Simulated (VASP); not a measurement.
Results of a calculation; reference values are marked as such.
# Does it matter? Electronic algorithm in energy at fixed spin moment

In 17 series on 14 materials only this choice changed; each option is compared with the first row's run of the same material. Wanted: energies at fixed moments within 2 meV/atom; moment left free within 0.06 muB per cell; in other series: energies at fixed moments within 2 meV/atom; moment left free within 0.12 muB per cell; in other series: energies at fixed moments within 2 meV/atom; moment left free within 0.03 muB per cell.

| Electronic algorithm | Runs | Within half of the tolerance | Further off | No result | Median time against the first row |
|---|---|---|---|---|---|
| Normal | 17 | 17 | 0 | 0 | 1 |
| Fast | 17 | 17 | 0 | 0 | 0.98 |

Times are compared on one kind of processor with the same number of cores, for runs of at least five seconds.

Among the options that agree in at least nine runs of ten, no other saves much time. All of them give the same answer within the tolerance, so only the time decides.

Materials: AlCo, AlIr, Co, Fe, FeNi₃, GaCo, Mn, MnNi₃, Mn₃Sn, Ni, NiAl, Rh, Ru, V.

Time and hardware: 17 timed runs behind this took 24 min to 3 h of wall time each (median 69 min), on 4 MPI ranks of various AMD EPYC and Intel Xeon processors. The hosts were shared, so the times are rough.
